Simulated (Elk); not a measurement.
# TlCl (Pm-3m) in Elk: further runs, part 2 of 2

Elk 11.2.3 (patched build).

## (3) Equation of state, LDA, 27.05 Å³/atom (volume scaled by 0.96)

elk.in

```
tasks
  0

xctype
  3

rgkmax
  10.0

gmaxvr
  20.0

lmaxapw
  10

lmaxo
  8

nrmtscf
  1.5

nxlo
  2

lorbcnd
  .true.

nempty
  8

epspot
  1e-06

epsengy
  1e-05

maxscl
  120

stype
  3

swidth
  0.001837466

tforce
  .true.

sppath
  './'

avec
  7.14728971557 0.00000000000 0.00000000000
  0.00000000000 7.14728971557 0.00000000000
  0.00000000000 0.00000000000 7.14728971557

atoms
  2
  'Tl.in'
  1
  0.0000000000 0.0000000000 0.0000000000   0.000 0.000 0.000
  'Cl.in'
  1
  0.5000000000 0.5000000000 0.5000000000   0.000 0.000 0.000

ngridk
  7 7 7
```

Tl.in

```
 'Tl'                                       : spsymb
 'thallium'                                 : spname
  -81.0000                                  : spzn
   372567.9643                              : spmass
  0.222222E-06    2.8000    52.0168    700    : rminsp, rmt, rmaxsp, nrmt
  23                                        : nstsp
   1   0   1   2.00000  T                   : nsp, lsp, ksp, occsp, spcore
   2   0   1   2.00000  T
   2   1   1   2.00000  T
   2   1   2   4.00000  T
   3   0   1   2.00000  T
   3   1   1   2.00000  T
   3   1   2   4.00000  T
   3   2   2   4.00000  T
   3   2   3   6.00000  T
   4   0   1   2.00000  T
   4   1   1   2.00000  T
   4   1   2   4.00000  T
   4   2   2   4.00000  T
   4   2   3   6.00000  T
   4   3   3   6.00000  T
   4   3   4   8.00000  T
   5   0   1   2.00000  T
   5   1   1   2.00000  F
   5   1   2   4.00000  F
   5   2   2   4.00000  F
   5   2   3   6.00000  F
   6   0   1   2.00000  F
   6   1   1   1.00000  F
   1                                        : apword
    0.1500   0  F                           : apwe0, apwdm, apwve
   0                                        : nlx
   5                                        : nlorb
   0   2                                    : lorbl, lorbord
    0.1500   0  F                           : lorbe0, lorbdm, lorbve
    0.1500   1  F
   1   2                                    : lorbl, lorbord
    0.1500   0  F                           : lorbe0, lorbdm, lorbve
    0.1500   1  F
   2   2                                    : lorbl, lorbord
    0.1500   0  F                           : lorbe0, lorbdm, lorbve
    0.1500   1  F
   1   2                                    : lorbl, lorbord
    0.1500   0  F                           : lorbe0, lorbdm, lorbve
   -2.5798   0  T
   2   2                                    : lorbl, lorbord
    0.1500   0  F                           : lorbe0, lorbdm, lorbve
   -0.5217   0  T
```

Cl.in

```
 'Cl'                                       : spsymb
 'chlorine'                                 : spname
  -17.0000                                  : spzn
   64626.86550                              : spmass
  0.485071E-06    2.2000    34.3879    400    : rminsp, rmt, rmaxsp, nrmt
   7                                        : nstsp
   1   0   1   2.00000  T                   : nsp, lsp, ksp, occsp, spcore
   2   0   1   2.00000  T
   2   1   1   2.00000  T
   2   1   2   4.00000  T
   3   0   1   2.00000  F
   3   1   1   2.00000  F
   3   1   2   3.00000  F
   1                                        : apword
    0.1500   0  F                           : apwe0, apwdm, apwve
   0                                        : nlx
  4    : nlorb
   0   2                                    : lorbl, lorbord
    0.1500   0  F                           : lorbe0, lorbdm, lorbve
    0.1500   1  F
   1   2                                    : lorbl, lorbord
    0.1500   0  F                           : lorbe0, lorbdm, lorbve
    0.1500   1  F
   0   2                                    : lorbl, lorbord
    0.1500   0  F                           : lorbe0, lorbdm, lorbve
   -0.7601   0  T
   2   2
    0.3000   0  F
    0.3000   1  F
```

Potentials or basis: APW+lo converged.

On the command line:

```sh
$ OMP_NUM_THREADS=2 elk
```

Hardware: 2 threads of Arm Neoverse V1, shared host.

The run converged. Its results:

```yaml
Free_energy: -564305.0137 eV
Band_gap_on_the_k_mesh: 2.31 eV, direct
```

Caveat: spin-orbit coupling is left out, which as a rule narrows the gap of such compounds by several tenths of an eV; an odd mesh through Γ misses points on the zone boundary, where band edges often lie.

## (4) Equation of state, LDA, 27.62 Å³/atom (volume scaled by 0.98)

Edit elk.in of step 3 so:

```diff
@@ -52,5 +52,5 @@
 avec
-  7.14728971557 0.00000000000 0.00000000000
-  0.00000000000 7.14728971557 0.00000000000
-  0.00000000000 0.00000000000 7.14728971557
+  7.19658292635 0.00000000000 0.00000000000
+  0.00000000000 7.19658292635 0.00000000000
+  0.00000000000 0.00000000000 7.19658292635
```

Tl.in is that of step 3.

Cl.in is that of step 3.

On the command line:

```sh
$ OMP_NUM_THREADS=2 elk
```

It converged, with:

- Free energy: -564304.9963 eV
- Band gap on the k mesh: 2.33 eV, direct

Caveat: spin-orbit coupling is left out, which as a rule narrows the gap of such compounds by several tenths of an eV; an odd mesh through Γ misses points on the zone boundary, where band edges often lie.

## (5) Equation of state, LDA, 28.18 Å³/atom

Edit elk.in of step 4 so:

```diff
@@ -52,5 +52,5 @@
 avec
-  7.19658292635 0.00000000000 0.00000000000
-  0.00000000000 7.19658292635 0.00000000000
-  0.00000000000 0.00000000000 7.19658292635
+  7.24520996182 0.00000000000 0.00000000000
+  0.00000000000 7.24520996182 0.00000000000
+  0.00000000000 0.00000000000 7.24520996182
```

Tl.in is that of step 4.

Cl.in is that of step 4.

On the command line:

```sh
$ OMP_NUM_THREADS=2 elk
```

It converged, with:

```
Free energy            : -564304.9757 eV
Band gap on the k mesh : 2.36 eV, direct
```

Caveat: spin-orbit coupling is left out, which as a rule narrows the gap of such compounds by several tenths of an eV; an odd mesh through Γ misses points on the zone boundary, where band edges often lie.

## (6) Equation of state, LDA, 28.74 Å³/atom (volume scaled by 1.02)

Edit elk.in of step 5 so:

```diff
@@ -52,5 +52,5 @@
 avec
-  7.24520996182 0.00000000000 0.00000000000
-  0.00000000000 7.24520996182 0.00000000000
-  0.00000000000 0.00000000000 7.24520996182
+  7.29319288318 0.00000000000 0.00000000000
+  0.00000000000 7.29319288318 0.00000000000
+  0.00000000000 0.00000000000 7.29319288318
```

Tl.in is that of step 5.

Cl.in is that of step 5.

Potentials or basis: APW+lo converged.

On the command line:

```sh
$ OMP_NUM_THREADS=2 elk
```

The run converged. Its results:

| Property | Result |
| --- | --- |
| Free energy | -564304.9521 eV |
| Band gap on the k mesh | 2.38 eV, direct |

Caveat: spin-orbit coupling is left out, which as a rule narrows the gap of such compounds by several tenths of an eV; an odd mesh through Γ misses points on the zone boundary, where band edges often lie.

## (7) Equation of state, LDA, 29.31 Å³/atom (volume scaled by 1.04)

Edit elk.in of step 6 so:

```diff
@@ -52,5 +52,5 @@
 avec
-  7.29319288318 0.00000000000 0.00000000000
-  0.00000000000 7.29319288318 0.00000000000
-  0.00000000000 0.00000000000 7.29319288318
+  7.34055260538 0.00000000000 0.00000000000
+  0.00000000000 7.34055260538 0.00000000000
+  0.00000000000 0.00000000000 7.34055260538
```

Tl.in is that of step 6.

Cl.in is that of step 6.

On the command line:

```sh
$ OMP_NUM_THREADS=2 elk
```

Results (log left out):

- Free energy: -564304.9262 eV
- Band gap on the k mesh: 2.40 eV, direct

Caveat: spin-orbit coupling is left out, which as a rule narrows the gap of such compounds by several tenths of an eV; an odd mesh through Γ misses points on the zone boundary, where band edges often lie.

## (8) Equation of state, LDA, 29.87 Å³/atom (volume scaled by 1.06)

Edit elk.in of step 7 so:

```diff
@@ -52,5 +52,5 @@
 avec
-  7.34055260538 0.00000000000 0.00000000000
-  0.00000000000 7.34055260538 0.00000000000
-  0.00000000000 0.00000000000 7.34055260538
+  7.38730897827 0.00000000000 0.00000000000
+  0.00000000000 7.38730897827 0.00000000000
+  0.00000000000 0.00000000000 7.38730897827
```

Tl.in is that of step 7.

Cl.in is that of step 7.

On the command line:

```sh
$ OMP_NUM_THREADS=2 elk
```

Hardware: 2 threads of Arm Neoverse V1, shared host.

Results (log left out):

| Item | Value |
| --- | --- |
| Free energy | -564304.8980 eV |
| Band gap on the k mesh | 2.42 eV, direct |

Caveat: spin-orbit coupling is left out, which as a rule narrows the gap of such compounds by several tenths of an eV; an odd mesh through Γ misses points on the zone boundary, where band edges often lie.

## (9) Equation of state, LDA

Potentials or basis: APW+lo converged.

No new run: the results of the series are fitted here.

What came out:

```yaml
Equilibrium_volume: "25.21 Å³/atom (rough: see the caveat)"
Bulk_modulus: 38 GPa (rough)
```

Energy against volume, from the lowest point:
| volume (Å³/atom) | energy (meV/atom) |
| --- | --- |
| 26.488 | 0.00 |
| 27.052 | 6.80 |
| 27.615 | 15.50 |
| 28.179 | 25.84 |
| 28.743 | 37.60 |
| 29.306 | 50.58 |
| 29.870 | 64.65 |

Caveat: the minimum lies near or beyond the end of the volumes run. Spin-orbit coupling is left out, which matters for the levels of Tl.
